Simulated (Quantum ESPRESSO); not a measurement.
Crystal: TiMo.

```
Mo Ti
1.0
     1.59357   -2.36042    0.00000
     1.59357    2.36042    0.00000
     0.00000    0.00000    4.25072
Mo Ti
1 1
Cartesian
  0.0000 0.0000 0.0000
  1.5936 0.0000 2.1254
```

The cell comes from a database or a generator and needn't be the stable form of this composition.

```yaml
Program: Quantum ESPRESSO 7.5
Task: relaxation of cell and atoms
Functional: PBEsol
Dispersion: D4
Potentials_or_basis: GBRV 1.5 PBEsol
Cutoff: 612 eV
Density_cutoff: 4898 eV
k_mesh: 10 × 10 × 6
Occupations: fermi-dirac, width 0.05 eV
Spin: no spin polarisation
```

At the start: pressure -9.1 GPa; volume 15.99 Å³/atom.

Q: How do energy, volume and symmetry change on relaxing?

A: Over 27 steps the energy falls by 23.9 meV/atom and the volume is 15.18 Å³/atom (-5.1 %); space group Cmmm (No. 65, to 0.05 Å).

Step by step:
| step | energy change (eV) | largest force (eV/Å) | pressure (GPa) | volume (Å³) |
| --- | --- | --- | --- | --- |
| 1 | 0.0000 | 0.0000 | -9.08 | 31.98 |
| 2 | -0.0211 | 0.0000 | -6.87 | 31.55 |
| 3 | -0.0428 | 0.0000 | -2.73 | 30.81 |
| 4 | -0.0428 | 0.0000 | 2.59 | 29.97 |
| 5 | -0.0433 | 0.0000 | 2.41 | 30.00 |
| 6 | -0.0442 | 0.0000 | 2.05 | 30.05 |
| 7 | -0.0453 | 0.0000 | 1.56 | 30.12 |
| 8 | -0.0463 | 0.0000 | 0.96 | 30.21 |
| 9 | -0.0470 | 0.0000 | 0.31 | 30.31 |
| 10 | -0.0473 | 0.0000 | -0.32 | 30.41 |
| 11 | -0.0473 | 0.0000 | -0.31 | 30.41 |
| 12 | -0.0473 | 0.0000 | -0.30 | 30.41 |
| 13 | -0.0473 | 0.0000 | -0.28 | 30.41 |
| 14 | -0.0473 | 0.0000 | -0.26 | 30.40 |
| 15 | -0.0474 | 0.0000 | -0.24 | 30.40 |
| 16 | -0.0474 | 0.0000 | -0.21 | 30.40 |
| 17 | -0.0474 | 0.0000 | -0.17 | 30.39 |
| 18 | -0.0474 | 0.0000 | -0.14 | 30.39 |
| 19 | -0.0475 | 0.0000 | -0.09 | 30.38 |
| 20 | -0.0475 | 0.0000 | -0.04 | 30.37 |
| 21 | -0.0476 | 0.0000 | 0.01 | 30.36 |
| 22 | -0.0476 | 0.0000 | 0.07 | 30.35 |
| 23 | -0.0476 | 0.0000 | 0.10 | 30.35 |
| 24 | -0.0477 | 0.0000 | 0.13 | 30.34 |
| 25 | -0.0478 | 0.0000 | 0.15 | 30.34 |
| 26 | -0.0478 | 0.0000 | 0.12 | 30.35 |
| 27 | -0.0478 | 0.0000 | 0.06 | 30.36 |

Final structure:
```
Mo Ti
1.0
     1.56772   -2.29475    0.00000
     1.56772    2.29475    0.00000
     0.00000    0.00000    4.21944
Mo Ti
1 1
Cartesian
  0.0000 0.0000 0.0000
  1.5677 0.0000 2.1097
```

Caveat: pairwise dispersion overbinds metals, which lowers pressure and volume.

The PBEsol+D4 cell relaxation behind this (2 atoms in its input) took 12 min (wall time) on 2 MPI ranks of Arm Neoverse V2. The host was shared, so the time is rough.
